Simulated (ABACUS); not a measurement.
Write the native input for ABACUS 3.10.1 that does the following.

```yaml
Task: single point
Functional: PBE
Potentials_or_basis: PseudoDojo NC SR 0.4.1 PBE standard
Cutoff: 1361 eV
Density_cutoff: 5442 eV
Basis: DZP LCAO (the cutoffs set its grid)
k_mesh: 9 × 9 × 9
Occupations: fermi-dirac, width 0.05 eV
Spin: no spin polarisation
Orbital_files: Ru Ru_confined-atom_7au_3s2p2d1f.orb, Ti Ti_confined-atom_7au_3s2p2d1f.orb
Radial_cutoff_of_the_potentials_pseudo_rcut: 10 bohr
SCF_threshold_on_the_density: 1e-07
Max_SCF_steps: 100
Eigensolver: genelpa
Mixing: broyden
Mixing_share: 0.7
Symmetry_key: 1
```

TiRu:

```
Ru Ti
1.0
     3.06700    0.00000    0.00000
     0.00000    3.06700    0.00000
     0.00000    0.00000    3.06700
Ru Ti
1 1
Direct
  0.00000 0.00000 0.00000
  0.50000 0.50000 0.50000
```

One way to write it, as run:

INPUT

```
INPUT_PARAMETERS
suffix              TiRu
calculation         scf
basis_type          lcao
pseudo_dir          ./
orbital_dir         ./
symmetry            1
dft_functional      pbe
ecutwfc             100
pseudo_rcut         10
nspin               1
nbands              18
ks_solver           genelpa
smearing_method     fd
smearing_sigma      0.00367493
scf_thr             1e-07
scf_nmax            100
mixing_type         broyden
mixing_beta         0.7
cal_force           1
cal_stress          1
out_mul             1
```

STRU

```
ATOMIC_SPECIES
Ru 101.0700 Ru.upf
Ti 47.8670 Ti.upf

NUMERICAL_ORBITAL
Ru_confined-atom_7au_3s2p2d1f.orb
Ti_confined-atom_7au_3s2p2d1f.orb

LATTICE_CONSTANT
1.8897261246

LATTICE_VECTORS
3.0670000000 0.0000000000 0.0000000000
0.0000000000 3.0670000000 0.0000000000
0.0000000000 0.0000000000 3.0670000000

ATOMIC_POSITIONS
Direct

Ru
0.0
1
0.0000000000 0.0000000000 0.0000000000 1 1 1

Ti
0.0
1
0.5000000000 0.5000000000 0.5000000000 1 1 1
```

KPT

```
K_POINTS
0
Gamma
9 9 9 0 0 0
```

Potentials or basis: PseudoDojo NC SR 0.4.1 PBE standard, DZP LCAO (the cutoffs set its grid).

Launch:

```sh
$ OMP_NUM_THREADS=1 mpirun -np 4 abacus > log
```

It gave:

| Item | Value |
| --- | --- |
| Pressure | 4.3 GPa |
| Band gap on the k mesh | none (metal or under the smearing width) |
| Mulliken charges | Ru -0.24; Ti +0.24 e |

Caveat: the atomic orbitals were generated for these runs and aren't a published set; Mulliken charges move with the basis; the basis of atomic orbitals isn't converged, which shifts pressures, moduli and gaps.

Wall time 6.7 s on 4 MPI ranks on AMD EPYC 7B13 (Zen 3), with other jobs on the host, peak memory 0.48 GiB a rank.
